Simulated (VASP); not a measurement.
Runs of VASP 6.6.1 on HfS2. It takes space group P-3m1 (No. 164, trigonal). Conventional cell: a = 3.640 Å, b = 3.640 Å, c = 6.056 Å, α = 90.00°, β = 90.00°, γ = 120.00°. Around Hf (site symmetry -3m) lie 6 S at 2.54 Å. S (site symmetry 3m) has 3 Hf at 2.54 Å as nearest neighbours. The cell is a database's computed one.

```tsv
task	level	smearing	gap on the mesh (eV)	pressure (GPa)	largest force (eV/Å)
band structure	revTPSS	fermi-dirac 0.05 eV	1.24	-0.1	0.11
band structure	TPSS	fermi-dirac 0.05 eV	(b)	1.0	0.15
single point	PBE	gaussian 0.012 eV	1.22	1.3	0.15
band structure	MS2	fermi-dirac 0.05 eV	1.40	-0.7	(a)
```

Alike in all rows: potentials or basis VASP PAW PBE potentials, release 64 (Hf_pv, S); no spin polarisation; cell as given; k mesh 8 × 8 × 5; cutoff (eV) 520.

Estimate the missing entries.

(a) 0.05; (b) 1.28.

Caveats: spin-orbit coupling is left out, which moves the levels of the heavy elements; the PAW data sets were made with another functional, which shifts forces and pressure a little (some runs); this functional lacks dispersion, which binds the layers, so the pressure and a relaxed spacing across them are unreliable (some runs); an odd mesh through Γ misses points on the zone boundary, where band edges often lie (some runs).

A k mesh can miss the band edges, and the runs leave out spin-orbit coupling on Hf.

Wall time of the runs with 3 atoms in the input: PBE single point, 39 s; TPSS band structure, 6.6 min; revTPSS band structure, 6.8 min; MS2 band structure, 7.6 min. They ran on one MPI rank of Intel Xeon Platinum 8488C (Sapphire Rapids). Launch command: `mpirun -np 1 vasp_std > vasp.out`. The times give a sense of scale, and aren't a controlled comparison. The hosts were shared, so the times are rough.
